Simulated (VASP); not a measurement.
# Si: single point with PBE+D3(BJ)

Si:

```
Si
1.0
     0.00000    1.85301    1.99555
     1.85301    0.00000    1.99555
     1.85301    1.85301    0.00000
Si
1
Direct
  0.00000 0.00000 0.00000
```

The cell isn't the ideal one: strain -0.025 along x and y, +0.050 along z, atoms carried along.

```
Program                : VASP 6.6.1
Task                   : single point
Functional             : PBE
Dispersion             : D3(BJ)
Potentials or basis    : VASP PAW PBE potentials, release 64 (Si)
Cutoff                 : 520 eV
k mesh                 : 28 × 28 × 28
Occupations            : gaussian, width 0.15 eV
Spin                   : no spin polarisation
Dipole correction      : no
Further INCAR settings : ALGO = Normal; EDIFF = 1e-06; NBANDS = 8
```

```yaml
Pressure: -0.2 GPa
Band_gap_on_the_k_mesh: none (metal or under the smearing width)
Dispersion_energy_per_atom: -0.453 eV
```

Stress tensor (GPa, compression positive):
```
-0.47  0.00  0.00
 0.00 -0.47  0.00
 0.00  0.00  0.39
```

Levels at points of the mesh, in eV from the Fermi level:
```
           k point  band 1  band 2  band 3  band 4  band 5
(0.00, 0.00, 0.00)  -15.00   11.50   11.77   11.77   11.80
(0.50, 0.00, 0.00)   -7.78   -7.34    7.92    9.84   10.03
(0.50, 0.50, 0.00)   -6.32   -5.77    4.33    4.34    4.86
(0.50, 0.00, 0.50)   -5.29   -3.96    2.52    3.25    4.05
```

Wall time 73 s on 1 thread of Intel(R) Xeon(R) Platinum 8488C (Sapphire Rapids), with other jobs on the host, peak memory 0.25 GiB.

Caveat: pairwise dispersion overbinds metals, which lowers pressure and volume.
